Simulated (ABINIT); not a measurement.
# BaO (P1) in ABINIT: convergence with k mesh

Aim: find how far k mesh must go before the results for BaO settle, at PBE. This setting moves, with any that are tied to it; all else stays.

All numbers are computed with ABINIT 10.8.3 (patched build); they aren't measurements. Logs are shortened: lines on timing, memory, paths and dates and some standing lists are left out, and cuts for length are marked. The log counts tension as positive stress, the text compression.

## (1) The cell of the first run

The typed cell holds 2 atoms: a = 3.889 Å, b = 3.889 Å, c = 3.889 Å, α = 60.00°, β = 60.00°, γ = 60.00°.

The cell isn't the ideal one: atoms moved at random, drawn with an rms of 0.05 Å.

## (2) With k mesh 1 × 1 × 1

Input file run.abi:

```
pp_dirpath "./"
pseudos "Ba.upf, O.upf"

acell 3*1.0 Angstrom
rprim
     0.0000000000     2.7500000000     2.7500000000
     2.7500000000     0.0000000000     2.7500000000
     2.7500000000     2.7500000000     0.0000000000
ntypat 2
znucl 56 8
natom 2
typat 1 2
xcart
     0.0852838124    -0.0325784060    -0.0096035882
     5.2456898045     5.2305672712     5.2463757751
chkprim 0
chksymtnons 0
tolsym 1.0e-6

ecut 42.0

kptopt 1
ngkpt 1 1 1
nshiftk 1
shiftk 0.0 0.0 0.0

ixc 11

nband 12
occopt 3
tsmear 0.00367493

nstep 100
tolvrs 1.0e-10

iomode 3
prtwf 0
prtden 0
prteig 0
prtebands 0
enunit 2
```

Potentials or basis: PseudoDojo NC SR PBE v0.5 standard.

Launch:

```console
> abinit run.abi > log 2>&1
```

run.abo:

```text
.Version 10.8.3 of ABINIT
 Symmetries : space group P1 (#  1); Bravais aP (primitive triclinic)
================================================================================
 Values of the parameters that define the memory need of the present run
     intxc =       0    ionmov =       0      iscf =       7    lmnmax =       8
     lnmax =       8     mgfft =      45  mpssoang =       4    mqgrid =    3001
     natom =       2  nloc_mem =       1    nspden =       1   nspinor =       1
    nsppol =       1      nsym =       1    n1xccc =    2501    ntypat =       2
    occopt =       3   xclevel =       2
       mpw =        1848          nfft =       91125          nkpt =           1
================================================================================
================================================================================

--------------------------------------------------------------------------------
------------- Echo of variables that govern the present computation ------------
--------------------------------------------------------------------------------
 -outvars: echo values of preprocessed input variables --------
            acell      1.8897261259E+00  1.8897261259E+00  1.8897261259E+00 Bohr
              amu      1.37327000E+02  1.59994000E+01
          chkprim           0
      chksymtnons           0
             ecut      4.20000000E+01 Hartree
           enunit           2
              ixc          11
         kptrlatt        1    0    0      0    1    0      0    0    1
          kptrlen      7.34930987E+00
            natom           2
            nband          12
            ngfft          45      45      45
             nkpt           1
            nstep         100
             nsym           1
           ntypat           2
           occopt           3
           prtden           0
        prtebands           0
           prteig           0
            prtwf           0
            rprim      0.0000000000E+00  2.7500000000E+00  2.7500000000E+00
                       2.7500000000E+00  0.0000000000E+00  2.7500000000E+00
                       2.7500000000E+00  2.7500000000E+00  0.0000000000E+00
          spgroup           1
           tolsym      1.00000000E-06
           tolvrs      1.00000000E-10
           tsmear      3.67493000E-03 Hartree
            typat      1  2
           xangst      4.5130249950E-02 -1.7239750011E-02 -5.0820000149E-03
                       2.7758994981E+00  2.7678969981E+00  2.7762624981E+00
            xcart      8.5283812400E-02 -3.2578406000E-02 -9.6035882000E-03
                       5.2456898045E+00  5.2305672712E+00  5.2463757751E+00
             xred     -1.2263999996E-02  1.0415999990E-02  5.9949999917E-03
                       5.0331999966E-01  5.0622999966E-01  5.0318799966E-01
            znucl       56.00000    8.00000

================================================================================

 chkinp: Checking input parameters for consistency.

[... 99 lines left out ...]
 ------------------------------------------------
 Atom  Sphere_radius  Integrated_density
    1        2.00000          5.40021623
    2        2.00000          6.30872336
================================================================================

 ----iterations are completed or convergence reached----

 Mean square residual over all n,k,spin=   45.293E-15; max=  35.366E-14
 reduced coordinates (array xred) for    2 atoms
      -0.012263999996      0.010415999990      0.005994999992
       0.503319999663      0.506229999658      0.503187999660
 rms dE/dt=  9.5052E-02; max dE/dt=  1.5765E-01; dE/dt below (all hartree)
    1       0.157649841897      0.028743122661      0.037741572400
    2      -0.157650520768     -0.028744973152     -0.037750081047

 cartesian coordinates (angstrom) at end:
    1      0.04513024995039    -0.01723975001105    -0.00508200001489
    2      2.77589949812441     2.76789699813636     2.77626249813303

 cartesian forces (hartree/bohr) at end:
    1      0.00877090123877    -0.01603425807341    -0.01430206309000
    2     -0.00877090123877     0.01603425807341     0.01430206309000
 frms,max,avg= 1.3398696E-02 1.6034258E-02   4.657E-07  3.530E-07 -2.876E-07 h/b

 cartesian forces (eV/Angstrom) at end:
    1      0.45101787563395    -0.82451470114304    -0.73544165376363
    2     -0.45101787563395     0.82451470114304     0.73544165376363
 frms,max,avg= 6.8898864E-01 8.2451470E-01   2.395E-05  1.815E-05 -1.479E-05 e/A
 length scales=  1.889726125908  1.889726125908  1.889726125908 bohr
              =  1.000000000000  1.000000000000  1.000000000000 angstroms
 Fermi (or HOMO) energy (hartree) =   0.32456   Average Vxc (hartree)=  -0.35022
 Eigenvalues (hartree) for nkpt=   1  k points:
 kpt#   1, nband= 12, wtk=  1.00000, kpt=  0.0000  0.0000  0.0000 (reduced coord)
  -0.71274   -0.26124   -0.14520   -0.14518   -0.14512    0.26329    0.26343    0.26350
   0.38169    0.40745    0.40756    0.40772
      occupation numbers for kpt#   1
   2.00000    2.00000    2.00000    2.00000    2.00000    2.00000    2.00000    2.00000
   0.00000    0.00000    0.00000    0.00000
 Fermi (or HOMO) energy (eV) =   8.83183   Average Vxc (eV)=  -9.53010
 Eigenvalues (   eV  ) for nkpt=   1  k points:
 kpt#   1, nband= 12, wtk=  1.00000, kpt=  0.0000  0.0000  0.0000 (reduced coord)
 -19.39458   -7.10874   -3.95122   -3.95041   -3.94903    7.16456    7.16832    7.17032
  10.38630   11.08720   11.09030   11.09461

--- !EnergyTerms
iteration_state     : {dtset: 1, }
comment             : Components of total free energy in Hartree
kinetic             :  1.86372826809661E+01
hartree             :  7.74793716220276E+00
xc                  : -1.10118855290023E+01
Ewald energy        : -3.62834330872639E+01
psp_core            :  1.67394873290457E+00
local_psp           : -2.62437583626757E+01
non_local_psp       :  1.07114543810345E+00
internal            : -4.44087629647651E+01
'-kT*entropy'       : -4.47213833566316E-08
total_energy        : -4.44087630094865E+01
total_energy_eV     : -1.20842400295737E+03
band_energy         : -1.23850981510577E+00
...

 Cartesian components of stress tensor (hartree/bohr^3)
  sigma(1 1)= -1.11455263E-03  sigma(3 2)= -9.00689925E-06
  sigma(2 2)= -1.11638800E-03  sigma(3 1)=  4.92594668E-06
  sigma(3 3)= -1.11585320E-03  sigma(2 1)=  5.52243072E-06

-Cartesian components of stress tensor (GPa)         [Pressure=  3.2822E+01 GPa]
- sigma(1 1)= -3.27912704E+01  sigma(3 2)= -2.64992125E-01
- sigma(2 2)= -3.28452688E+01  sigma(3 1)=  1.44926355E-01
- sigma(3 3)= -3.28295345E+01  sigma(2 1)=  1.62475521E-01

== END DATASET(S) ==============================================================
================================================================================

 -outvars: echo values of variables after computation  --------
            acell      1.8897261259E+00  1.8897261259E+00  1.8897261259E+00 Bohr
           etotal     -4.4408763009E+01
            fcart      8.7709012388E-03 -1.6034258073E-02 -1.4302063090E-02
                      -8.7709012388E-03  1.6034258073E-02  1.4302063090E-02
            rprim      0.0000000000E+00  2.7500000000E+00  2.7500000000E+00
                       2.7500000000E+00  0.0000000000E+00  2.7500000000E+00
                       2.7500000000E+00  2.7500000000E+00  0.0000000000E+00
           strten     -1.1145526254E-03 -1.1163879961E-03 -1.1158531969E-03
                      -9.0068992518E-06  4.9259466799E-06  5.5224307238E-06
           xangst      4.5130249950E-02 -1.7239750011E-02 -5.0820000149E-03
                       2.7758994981E+00  2.7678969981E+00  2.7762624981E+00
             xred     -1.2263999996E-02  1.0415999990E-02  5.9949999917E-03
                       5.0331999966E-01  5.0622999966E-01  5.0318799966E-01
 Calculation completed.
```

Wall time 3.6 s (1 thread of Arm Neoverse V1, shared host); peak memory 0.07 GiB.

What came out:

| Quantity | Value |
| --- | --- |
| Free energy | -1208.4240 eV |
| Pressure | 32.8 GPa |
| Largest force | 1.193 eV/Å |
| Band gap on the k mesh | 3.22 eV, direct |
| Valence electrons inside the program's atomic spheres | Ba 5.40; O 6.31 |

## (3) With k mesh 2 × 2 × 2

Edit run.abi of step 2 so:

```diff
@@ -22,3 +22,3 @@
 kptopt 1
-ngkpt 1 1 1
+ngkpt 2 2 2
 nshiftk 1
```

Potentials or basis: PseudoDojo NC SR PBE v0.5 standard.

Launch:

```console
> abinit run.abi > log 2>&1
```

It took 13 s on 1 thread of Arm Neoverse V1, shared host; peak memory 0.08 GiB.

Results (log left out):

```
Free energy                                           : -1214.6886 eV
Pressure                                              : 2.5 GPa
Largest force                                         : 0.187 eV/Å
Band gap on the k mesh                                : 1.90 eV, direct
Valence electrons inside the program's atomic spheres : Ba 5.28; O 6.08
```

## (4) With k mesh 3 × 3 × 3

Edit run.abi of step 3 so:

```diff
@@ -22,3 +22,3 @@
 kptopt 1
-ngkpt 2 2 2
+ngkpt 3 3 3
 nshiftk 1
```

Launch:

```console
> abinit run.abi > log 2>&1
```

Wall time 38 s (1 thread of Arm Neoverse V1, shared host); peak memory 0.08 GiB.

Results (log left out):

```yaml
Free_energy: -1214.7367 eV
Pressure: 2.8 GPa
Largest_force: 0.003 eV/Å
Band_gap_on_the_k_mesh: 2.67 eV, indirect (least direct gap 2.78 eV)
Valence_electrons_inside_the_program's_atomic_spheres: Ba 5.28; O 6.07
```

## (5) With k mesh 4 × 4 × 4

Edit run.abi of step 4 so:

```diff
@@ -22,3 +22,3 @@
 kptopt 1
-ngkpt 3 3 3
+ngkpt 4 4 4
 nshiftk 1
```

Launch:

```console
> abinit run.abi > log 2>&1
```

Run time: 84 s. Hardware: 1 thread of Arm Neoverse V1, shared host; peak memory 0.1 GiB.

The run converged. Its results:

| Property | Result |
| --- | --- |
| Free energy | -1214.7487 eV |
| Pressure | 2.8 GPa |
| Largest force | 0.021 eV/Å |
| Band gap on the k mesh | 1.99 eV, direct |
| Valence electrons inside the program's atomic spheres | Ba 5.28; O 6.07 |

## (6) With k mesh 5 × 5 × 5

Edit run.abi of step 5 so:

```diff
@@ -22,3 +22,3 @@
 kptopt 1
-ngkpt 4 4 4
+ngkpt 5 5 5
 nshiftk 1
```

Potentials or basis: PseudoDojo NC SR PBE v0.5 standard.

Launch:

```console
> abinit run.abi > log 2>&1
```

Run time: 2.5 min. Hardware: 1 thread of Arm Neoverse V1, shared host; peak memory 0.12 GiB.

Results (log left out):

| Quantity | Value |
| --- | --- |
| Free energy | -1214.7509 eV |
| Pressure | 2.8 GPa |
| Largest force | 0.025 eV/Å |
| Band gap on the k mesh | 2.26 eV, indirect (least direct gap 2.46 eV) |
| Valence electrons inside the program's atomic spheres | Ba 5.28; O 6.07 |

## (7) With k mesh 6 × 6 × 6

Edit run.abi of step 6 so:

```diff
@@ -22,3 +22,3 @@
 kptopt 1
-ngkpt 5 5 5
+ngkpt 6 6 6
 nshiftk 1
```

Launch:

```console
> abinit run.abi > log 2>&1
```

Run time: 4.3 min. Hardware: 1 thread of Arm Neoverse V1, shared host; peak memory 0.15 GiB.

It converged, with:

```
Free energy                                           : -1214.7511 eV
Pressure                                              : 2.8 GPa
Largest force                                         : 0.026 eV/Å
Band gap on the k mesh                                : 1.99 eV, direct
Valence electrons inside the program's atomic spheres : Ba 5.28; O 6.07
```

## (8) With k mesh 8 × 8 × 8

Edit run.abi of step 7 so:

```diff
@@ -22,3 +22,3 @@
 kptopt 1
-ngkpt 6 6 6
+ngkpt 8 8 8
 nshiftk 1
```

Launch:

```console
> abinit run.abi > log 2>&1
```

Run time: 10 min. Hardware: 1 thread of Arm Neoverse V1, shared host; peak memory 0.25 GiB.

The run converged. Its results:

* Free energy: -1214.7512 eV
* Pressure: 2.8 GPa
* Largest force: 0.026 eV/Å
* Band gap on the k mesh: 1.99 eV, direct
* Valence electrons inside the program's atomic spheres: Ba 5.28; O 6.07

## (9) The series at a glance

| k mesh | energy less the tightest run, at zero smearing (meV/atom) | pressure (GPa) | largest force (eV/Å) | gap on the mesh (eV) | SCF cycles | CPU time (s) | peak memory (GiB) |
| --- | --- | --- | --- | --- | --- | --- | --- |
| 1 × 1 × 1 | 3163.59 | 32.82 | 1.193 | 3.216 | 16 | 3.6 | 0.07 |
| 2 × 2 × 2 | 31.32 | 2.50 | 0.187 | 1.897 | 16 | 13 | 0.08 |
| 3 × 3 × 3 | 7.24 | 2.84 | 0.003 | 2.666 | 17 | 38 | 0.08 |
| 4 × 4 × 4 | 1.26 | 2.85 | 0.021 | 1.989 | 16 | 84 | 0.1 |
| 5 × 5 × 5 | 0.16 | 2.83 | 0.025 | 2.256 | 15 | 150 | 0.12 |
| 6 × 6 × 6 | 0.03 | 2.83 | 0.026 | 1.993 | 15 | 260 | 0.15 |
| 8 × 8 × 8 | 0.00 | 2.83 | 0.026 | 1.993 | 15 | 600 | 0.25 |

Against the tightest run, the energy stays within 1 meV/atom from 5 × 5 × 5 on; the pressure stays within 0.1 GPa from 3 × 3 × 3 on; the largest force stays within 0.005 eV/Å from 4 × 4 × 4 on; the gap on the mesh stays within 0.01 eV from 6 × 6 × 6 on. Meshes of other sizes hit other points, so gaps and Fermi surfaces needn't settle smoothly. The tightest run that finished is the yardstick and may itself not be fully converged.

Caveats: spin-orbit coupling is left out, which moves the levels of the heavy elements.
